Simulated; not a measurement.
## Bands of NbB2

```
Nb B
1.0
     3.11000    0.00000    0.00000
    -1.55500    2.69334    0.00000
     0.00000    0.00000    3.27000
Nb B
1 2
Direct
  0.00000 0.00000 0.00000
  0.33333 0.66667 0.50000
  0.66667 0.33333 0.50000
```

Atoms are numbered in the order listed.

The conventional cell has a = 3.110 Å, b = 3.110 Å, c = 3.270 Å, α = 90.00°, β = 90.00°, γ = 120.00°. Nb (atom 1) has 12 B at 2.43 Å as nearest neighbours. B (atom 2) has 3 B at 1.80 Å as nearest neighbours.

The cell is COD entry 1510778, as deposited and not checked against the literature; nothing was relaxed.

Spin polarisation is left out, and whether a magnetic state lies lower isn't shown here.

Level of theory: DFT, PBEsol, all-electron LAPW, scalar-relativistic.

Sampling and basis: a Γ-centred 15×15×13 k mesh, Fermi–Dirac smearing of 0.08 eV, basis error target 1 meV/atom, no spin polarisation.

Points in fractions of the reciprocal vectors of this cell: Γ (0, 0, 0), M (0.5, 0, 0), K (0.333, 0.333, 0), A (0, 0, 0.5), L (0.5, 0, 0.5), H (0.333, 0.333, 0.5). The path runs Γ–M–K–Γ–A–L–H–A–L. Energies are in eV from the Fermi level; (×n) counts levels within 4 meV of each other, which need not be degenerate by symmetry.

Problem. Metal or insulator at this level of theory?

Solution. No gap opens: metallic or semimetallic.

Problem. Tabulate bands 16 to 23, counted from the lowest band of the run, along the path.

Solution. 
```json
{"k (1/Å)": "0.00", "point": "Γ", "band 16": "-14.33", "band 17": "-4.50", "band 18": "-4.50", "band 19": "-4.34", "band 20": "-3.02", "band 21": "1.25", "band 22": "1.25", "band 23": "3.29"}
{"k (1/Å)": "0.17", "point": "", "band 16": "-14.22", "band 17": "-4.76", "band 18": "-4.46", "band 19": "-4.27", "band 20": "-3.21", "band 21": "1.20", "band 22": "1.52", "band 23": "2.53"}
{"k (1/Å)": "0.33", "point": "", "band 16": "-13.92", "band 17": "-5.44", "band 18": "-4.38", "band 19": "-4.08", "band 20": "-3.64", "band 21": "1.06", "band 22": "1.58", "band 23": "2.07"}
{"k (1/Å)": "0.50", "point": "", "band 16": "-13.43", "band 17": "-6.32", "band 18": "-4.30", "band 19": "-4.13", "band 20": "-3.93", "band 21": "0.86", "band 22": "0.99", "band 23": "1.77"}
{"k (1/Å)": "0.67", "point": "", "band 16": "-12.79", "band 17": "-7.27", "band 18": "-4.56", "band 19": "-4.26", "band 20": "-3.98", "band 21": "0.66", "band 22": "1.03", "band 23": "1.79"}
{"k (1/Å)": "0.83", "point": "", "band 16": "-12.04", "band 17": "-8.24", "band 18": "-4.88", "band 19": "-4.27", "band 20": "-4.22", "band 21": "0.49", "band 22": "1.67", "band 23": "2.03"}
{"k (1/Å)": "1.00", "point": "", "band 16": "-11.22", "band 17": "-9.19", "band 18": "-5.08", "band 19": "-4.46", "band 20": "-4.30", "band 21": "0.37", "band 22": "1.91", "band 23": "2.33"}
{"k (1/Å)": "1.17", "point": "M", "band 16": "-10.61", "band 17": "-9.84", "band 18": "-5.15", "band 19": "-4.56", "band 20": "-4.31", "band 21": "0.33", "band 22": "1.79", "band 23": "2.46"}
{"k (1/Å)": "1.26", "point": "", "band 16": "-10.57", "band 17": "-9.82", "band 18": "-5.12", "band 19": "-5.06", "band 20": "-3.83", "band 21": "-0.08", "band 22": "2.26", "band 23": "2.31"}
{"k (1/Å)": "1.36", "point": "", "band 16": "-10.45", "band 17": "-9.78", "band 18": "-5.67", "band 19": "-5.03", "band 20": "-3.23", "band 21": "-0.80", "band 22": "1.96", "band 23": "2.86"}
{"k (1/Å)": "1.46", "point": "", "band 16": "-10.26", "band 17": "-9.72", "band 18": "-6.30", "band 19": "-4.88", "band 20": "-2.61", "band 21": "-1.52", "band 22": "1.52", "band 23": "2.56"}
{"k (1/Å)": "1.55", "point": "", "band 16": "-10.00", "band 17": "-9.63", "band 18": "-6.95", "band 19": "-4.68", "band 20": "-2.18", "band 21": "-1.95", "band 22": "1.07", "band 23": "2.16"}
{"k (1/Å)": "1.65", "point": "", "band 16": "-9.69", "band 17": "-9.52", "band 18": "-7.59", "band 19": "-4.42", "band 20": "-2.78", "band 21": "-1.25", "band 22": "0.66", "band 23": "1.70"}
{"k (1/Å)": "1.74", "point": "", "band 16": "-9.37", "band 17": "-9.35", "band 18": "-8.20", "band 19": "-4.10", "band 20": "-3.29", "band 21": "-0.54", "band 22": "0.30", "band 23": "1.22"}
{"k (1/Å)": "1.84", "point": "K", "band 16": "-9.20", "band 17": "-9.20", "band 18": "-8.57", "band 19": "-3.73", "band 20": "-3.73", "band 21": "0.02", "band 22": "0.02", "band 23": "0.91"}
{"k (1/Å)": "2.03", "point": "", "band 16": "-10.21", "band 17": "-8.75", "band 18": "-7.83", "band 19": "-4.35", "band 20": "-2.85", "band 21": "-0.66", "band 22": "-0.32", "band 23": "2.04"}
{"k (1/Å)": "2.22", "point": "", "band 16": "-11.32", "band 17": "-8.17", "band 18": "-6.80", "band 19": "-4.63", "band 20": "-1.82", "band 21": "-1.69", "band 22": "-0.34", "band 23": "3.00"}
{"k (1/Å)": "2.42", "point": "", "band 16": "-12.31", "band 17": "-7.44", "band 18": "-5.78", "band 19": "-4.60", "band 20": "-2.61", "band 21": "-0.74", "band 22": "-0.04", "band 23": "2.70"}
{"k (1/Å)": "2.61", "point": "", "band 16": "-13.14", "band 17": "-6.57", "band 18": "-4.95", "band 19": "-4.29", "band 20": "-3.36", "band 21": "0.22", "band 22": "0.55", "band 23": "1.99"}
{"k (1/Å)": "2.80", "point": "", "band 16": "-13.78", "band 17": "-5.64", "band 18": "-4.52", "band 19": "-3.91", "band 20": "-3.79", "band 21": "0.87", "band 22": "1.39", "band 23": "1.87"}
{"k (1/Å)": "2.99", "point": "", "band 16": "-14.19", "band 17": "-4.84", "band 18": "-4.46", "band 19": "-4.24", "band 20": "-3.27", "band 21": "1.17", "band 22": "1.61", "band 23": "2.42"}
{"k (1/Å)": "3.19", "point": "Γ", "band 16": "-14.33", "band 17": "-4.50", "band 18": "-4.50", "band 19": "-4.34", "band 20": "-3.02", "band 21": "1.25", "band 22": "1.25", "band 23": "3.29"}
{"k (1/Å)": "3.32", "point": "", "band 16": "-14.24", "band 17": "-4.69", "band 18": "-4.44", "band 19": "-4.44", "band 20": "-2.72", "band 21": "0.88", "band 22": "0.88", "band 23": "3.09"}
{"k (1/Å)": "3.46", "point": "", "band 16": "-13.99", "band 17": "-5.38", "band 18": "-4.26", "band 19": "-4.26", "band 20": "-2.13", "band 21": "0.16", "band 22": "0.16", "band 23": "2.56"}
{"k (1/Å)": "3.60", "point": "", "band 16": "-13.60", "band 17": "-6.18", "band 18": "-3.97", "band 19": "-3.97", "band 20": "-1.43", "band 21": "-0.56", "band 22": "-0.56", "band 23": "1.81"}
{"k (1/Å)": "3.74", "point": "", "band 16": "-13.10", "band 17": "-7.01", "band 18": "-3.56", "band 19": "-3.56", "band 20": "-1.16", "band 21": "-1.16", "band 22": "-0.67", "band 23": "0.95"}
{"k (1/Å)": "3.87", "point": "", "band 16": "-12.56", "band 17": "-7.80", "band 18": "-3.06", "band 19": "-3.06", "band 20": "-1.60", "band 21": "-1.60", "band 22": "0.08", "band 23": "0.08"}
{"k (1/Å)": "4.01", "point": "", "band 16": "-12.09", "band 17": "-8.42", "band 18": "-2.48", "band 19": "-2.48", "band 20": "-1.87", "band 21": "-1.87", "band 22": "-0.73", "band 23": "-0.73"}
{"k (1/Å)": "4.15", "point": "A", "band 16": "-11.89", "band 17": "-8.67", "band 18": "-2.07", "band 19": "-2.07", "band 20": "-1.97", "band 21": "-1.97", "band 22": "-1.23", "band 23": "-1.23"}
{"k (1/Å)": "4.31", "point": "", "band 16": "-11.87", "band 17": "-8.52", "band 18": "-3.24", "band 19": "-3.14", "band 20": "-1.56", "band 21": "-1.09", "band 22": "-0.88", "band 23": "-0.77"}
{"k (1/Å)": "4.48", "point": "", "band 16": "-11.84", "band 17": "-8.09", "band 18": "-4.46", "band 19": "-4.11", "band 20": "-2.30", "band 21": "-0.69", "band 22": "0.12", "band 23": "0.56"}
{"k (1/Å)": "4.65", "point": "", "band 16": "-11.77", "band 17": "-7.44", "band 18": "-5.61", "band 19": "-4.93", "band 20": "-3.05", "band 21": "-0.04", "band 22": "0.99", "band 23": "1.40"}
{"k (1/Å)": "4.81", "point": "", "band 16": "-11.68", "band 17": "-6.71", "band 18": "-6.62", "band 19": "-5.57", "band 20": "-3.61", "band 21": "0.79", "band 22": "1.70", "band 23": "1.76"}
{"k (1/Å)": "4.98", "point": "", "band 16": "-11.56", "band 17": "-7.42", "band 18": "-6.15", "band 19": "-6.03", "band 20": "-3.80", "band 21": "1.72", "band 22": "2.01", "band 23": "2.49"}
{"k (1/Å)": "5.15", "point": "", "band 16": "-11.46", "band 17": "-7.95", "band 18": "-6.31", "band 19": "-5.93", "band 20": "-3.62", "band 21": "2.24", "band 22": "2.53", "band 23": "3.15"}
{"k (1/Å)": "5.31", "point": "L", "band 16": "-11.41", "band 17": "-8.14", "band 18": "-6.40", "band 19": "-5.90", "band 20": "-3.48", "band 21": "2.32", "band 22": "2.88", "band 23": "3.49"}
{"k (1/Å)": "5.41", "point": "", "band 16": "-11.39", "band 17": "-8.23", "band 18": "-6.37", "band 19": "-5.85", "band 20": "-3.51", "band 21": "2.33", "band 22": "2.94", "band 23": "3.53"}
{"k (1/Å)": "5.51", "point": "", "band 16": "-11.32", "band 17": "-8.46", "band 18": "-6.30", "band 19": "-5.70", "band 20": "-3.61", "band 21": "2.33", "band 22": "3.11", "band 23": "3.65"}
{"k (1/Å)": "5.60", "point": "", "band 16": "-11.20", "band 17": "-8.78", "band 18": "-6.23", "band 19": "-5.46", "band 20": "-3.76", "band 21": "2.34", "band 22": "3.38", "band 23": "3.82"}
{"k (1/Å)": "5.70", "point": "", "band 16": "-11.03", "band 17": "-9.15", "band 18": "-6.18", "band 19": "-5.17", "band 20": "-3.93", "band 21": "2.34", "band 22": "3.74", "band 23": "4.02"}
{"k (1/Å)": "5.79", "point": "", "band 16": "-10.82", "band 17": "-9.53", "band 18": "-6.16", "band 19": "-4.86", "band 20": "-4.11", "band 21": "2.33", "band 22": "4.15", "band 23": "4.23"}
{"k (1/Å)": "5.89", "point": "", "band 16": "-10.55", "band 17": "-9.90", "band 18": "-6.15", "band 19": "-4.59", "band 20": "-4.27", "band 21": "2.33", "band 22": "4.46", "band 23": "4.62"}
{"k (1/Å)": "5.99", "point": "H", "band 16": "-10.24", "band 17": "-10.24", "band 18": "-6.15", "band 19": "-4.41", "band 20": "-4.41", "band 21": "2.33", "band 22": "4.71", "band 23": "4.71"}
{"k (1/Å)": "6.18", "point": "", "band 16": "-10.83", "band 17": "-9.49", "band 18": "-6.13", "band 19": "-4.54", "band 20": "-4.49", "band 21": "2.29", "band 22": "4.06", "band 23": "4.09"}
{"k (1/Å)": "6.37", "point": "", "band 16": "-11.26", "band 17": "-8.56", "band 18": "-6.01", "band 19": "-5.13", "band 20": "-4.44", "band 21": "2.04", "band 22": "2.95", "band 23": "3.29"}
{"k (1/Å)": "6.56", "point": "", "band 16": "-11.55", "band 17": "-7.46", "band 18": "-6.07", "band 19": "-5.71", "band 20": "-4.06", "band 21": "1.35", "band 22": "2.07", "band 23": "2.41"}
{"k (1/Å)": "6.76", "point": "", "band 16": "-11.72", "band 17": "-7.06", "band 18": "-6.21", "band 19": "-5.18", "band 20": "-3.41", "band 21": "0.34", "band 22": "1.48", "band 23": "1.57"}
{"k (1/Å)": "6.95", "point": "", "band 16": "-11.82", "band 17": "-7.90", "band 18": "-4.85", "band 19": "-4.37", "band 20": "-2.55", "band 21": "-0.50", "band 22": "0.46", "band 23": "0.93"}
{"k (1/Å)": "7.14", "point": "", "band 16": "-11.87", "band 17": "-8.47", "band 18": "-3.43", "band 19": "-3.30", "band 20": "-1.66", "band 21": "-1.04", "band 22": "-0.70", "band 23": "-0.58"}
{"k (1/Å)": "7.33", "point": "A", "band 16": "-11.89", "band 17": "-8.67", "band 18": "-2.07", "band 19": "-2.07", "band 20": "-1.97", "band 21": "-1.97", "band 22": "-1.23", "band 23": "-1.23"}
```

The run behind this (3 atoms in its input) needed 42 s (wall time) on one thread of Arm Neoverse V2, with a peak memory of 0.54 GiB. The command was `dft run input.yaml --threads 1 --pin off --max-ram 4096MiB --backend cpu --events-out ev --progress --plain --runs-dir out`. The host was shared with other jobs. The program was a development build.
